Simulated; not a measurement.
**How far is PAW off for SrHfN2?**

```
Sr Hf N
1.0
     1.67836    0.96900    5.92203
    -1.67836    0.96900    5.92203
     0.00000   -1.93801    5.92203
Sr Hf N
1 1 2
Direct
  0.00000 0.00000 0.00000
  0.50000 0.50000 0.50000
  0.23263 0.23263 0.23263
  0.76737 0.76737 0.76737
```

Atom numbers follow the list: Sr1, Hf2, N3, N4.

Structure from Materials Project entry mp-9383 (possibly hypothetical), not relaxed further.

Spin–orbit coupling is left out, though it moves levels of the heavy atoms by tenths of an eV or more.

Methods: DFT, PBE, PAW with the program's default frozen-core files, scalar-relativistic; DFT, PBE, all-electron LAPW, scalar-relativistic.

For PAW: a Γ-centred 10×10×10 k mesh, Fermi–Dirac smearing of 0.01 eV, cutoff 420 eV, no spin polarisation. LAPW targets a basis error of 1 meV/atom. The runs share mesh, smearing and spin set-up. Plane-wave (PAW) pressures include the program's estimate of the Pulay term.

Stress and pressure are positive in compression.

Levels count from the top of the valence band.

PAW results:

```
                       quantity     PAW
                 pressure (GPa)    0.34
                stress xx (GPa)    0.41
                stress zz (GPa)    0.20
          force on N3, z (eV/Å)   0.120
                  band gap (eV)   0.313
highest filled level at S2 (eV)  -1.435
  lowest empty level at S2 (eV)   2.805
 highest filled level at L (eV)  -1.187
   lowest empty level at L (eV)   2.279
 highest filled level at Γ (eV)   0.000
   lowest empty level at Γ (eV)   2.379
```

Q: What does full-potential LAPW give for the same quantities?

A: 
```tsv
quantity	LAPW
pressure (GPa)	0.36
stress xx (GPa)	0.44
stress zz (GPa)	0.21
force on N3, z (eV/Å)	0.123
band gap (eV)	0.310
highest filled level at S2 (eV)	-1.437
lowest empty level at S2 (eV)	2.803
highest filled level at L (eV)	-1.188
lowest empty level at L (eV)	2.275
highest filled level at Γ (eV)	0.000
lowest empty level at Γ (eV)	2.377
```

Time and hardware: of two timed runs behind this (inputs of 4 atoms), the shorter needed 38 s of wall time and the longer 3 min, on one thread (processor not recorded). Launch command: `dft run input.yaml --threads 1 --pin off --max-ram 4096MiB --backend cpu --events-out ev --progress --plain --runs-dir out`. The program was a development build.
